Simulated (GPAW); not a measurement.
Runs of GPAW 26.7.0 on MoSeS. The cell holds a slab with vacuum, 6 atoms: a = 3.250 Å, b = 3.250 Å, c = 22.182 Å, α = 90.00°, β = 90.00°, γ = 120.00°. 

```tsv
task	level	potentials or basis	cell	k mesh	data set	band path	band points	optimizer	fmax	mesh quality	gap on the mesh (eV)	V0 of scaled cells (Å³/atom)	B0 (GPa)	largest force (eV/Å)
equation of state	LDA	the program's PAW data sets (release 1.2.1) made for this functional, newer versions, pw	as given	6 × 6 × 1	S v3	-	-	-	-	coarse	-	32.35	85	-
single point	PBEsol	PAW data sets generated in the run's folder for this functional, pw	as given	9 × 9 × 2	-	-	-	-	-	not flagged	(b)	-	-	0.17
band structure	LDA	the program's PAW data sets (release 1.2.1) made for this functional, pw	as given	6 × 6 × 1	-	GMKGALHA,LM,KH	61	-	-	not flagged	0.71	-	-	(a)
relaxation of cell and atoms	PBEsol+D4	PAW data sets generated in the run's folder for this functional, pw	relaxed	6 × 6 × 1	-	-	-	LBFGS	0.02 eV/Å	coarse	0.87	-	-	0.01
equation of state	LDA	the program's PAW data sets (release 1.2.1) made for this functional, pw	as given	6 × 6 × 1	-	-	-	-	-	coarse	-	32.35	85	-
```

Alike in all rows: no spin polarisation; cutoff (eV) 600; smearing fermi-dirac 0.05 eV.

Question: Fill in the values left out.

Answer: (a) 0.45; (b) 0.70.

Caveats: some runs use coarse meshes; the cell was scaled at fixed shape and fractional positions, which overstates the stiffness of a crystal with free parameters, most of all of layers and chains (some runs); the real-space grid changes only in steps as the cell moves (some runs).

A k mesh can miss the band edges, and the runs leave out spin-orbit coupling on Mo, Se.

Not every run made on this cell is shown here.

Wall time of the runs with 6 atoms in the input: PBEsol single point, 2.9 min; LDA equation of state (2 runs), 4.1 to 6.3 min each; LDA band structure, 7.4 min; PBEsol+D4 cell relaxation, 15 min. They ran on one thread of AMD EPYC 7B13 (Zen 3) or Arm Neoverse V1. The times give a sense of scale, and aren't a controlled comparison. The hosts were shared, so the times are rough.
